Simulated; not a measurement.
# NiPt3: the cost of one run

Method: DFT PBEsol, scalar-relativistic, plane waves, PAW.

1 further run of the same task is left out (set aside as unsound or not needed).

## Step 1: Starting point

Symmetry: Pm-3m, No. 221, cubic system. The conventional cell has a = 3.824 Å, b = 3.824 Å, c = 3.824 Å, α = 90.00°, β = 90.00°, γ = 90.00°. Ni (site symmetry m-3m) has 12 Pt at 2.70 Å as nearest neighbours. Pt (site symmetry 4/mmm) is surrounded by 4 Ni at 2.70 Å and 8 Pt at 2.70 Å.

Structure file:

```
Ni Pt
1.0
     3.82401    0.00000    0.00000
     0.00000    3.82401    0.00000
     0.00000    0.00000    3.82401
Ni Pt
1 3
Cartesian
  0.0000 0.0000 0.0000
  0.0000 1.9120 1.9120
  1.9120 0.0000 1.9120
  1.9120 1.9120 0.0000
```

It goes back to an entry of the Materials Project, which need not be the stable form.

It is the result of an earlier relaxation at this level (volume 13.98 Å³/atom; gap on the mesh: none (metal), site moments up to 0.6 μB).

## Step 2: Electronic structure at the relaxed geometry

File input.yaml:

```yaml
crystal:
  lattice:
    - [3.8240121856, 0.0, 0.0]
    - [0.0, 3.8240121856, 0.0]
    - [0.0, 0.0, 3.8240121856]
  atoms:
    - { symbol: Ni, position: [0.0, 0.0, 0.0], spin: 0.7 }
    - { symbol: Pt, position: [0.0, 0.5, 0.5], spin: 0.14 }
    - { symbol: Pt, position: [0.5, 0.0, 0.5], spin: 0.14 }
    - { symbol: Pt, position: [0.5, 0.5, 0.0], spin: 0.14 }
basis:
  ecutwfc: 420
kpoints:
  mp_grid: { grid: [12, 12, 12] }
  band_path:
    path:
      - [[0.0, 0.0, 0.0], [0.0, 0.5, 0.0], [0.5, 0.5, 0.0], [0.0, 0.0, 0.0], [0.5, 0.5, 0.5], [0.0, 0.5, 0.0]]
      - [[0.5, 0.5, 0.5], [0.5, 0.5, 0.0]]
    npoints: 14
hamiltonian:
  xc: pbesol
scf:
  occupations: { method: gaussian, width: 0.1 }
  n_extra_bands: 10
output:
  forces: true
  stress: true
  eigenvalues: true
  populations: true
  dos: { projected: true, de: 0.02, nscf_kmesh: { grid: [18, 18, 18] } }
  bader: true
magnetization:
  spin_polarized: true
checkpoint:
  read: start.run
  write: ck
  compress: false
  write_wavefunctions: false
  write_every: 100000
```

Started as:

```sh
dft run input.yaml --threads 1 --pin off --max-ram 2560MiB --backend cpu --events-out ev --progress --plain --runs-dir out
```

Q: Estimate wall time and peak memory on 1 thread of Intel Xeon 6975P-C (Granite Rapids), shared host.

About 50 s, with a peak of 0.74 GiB.
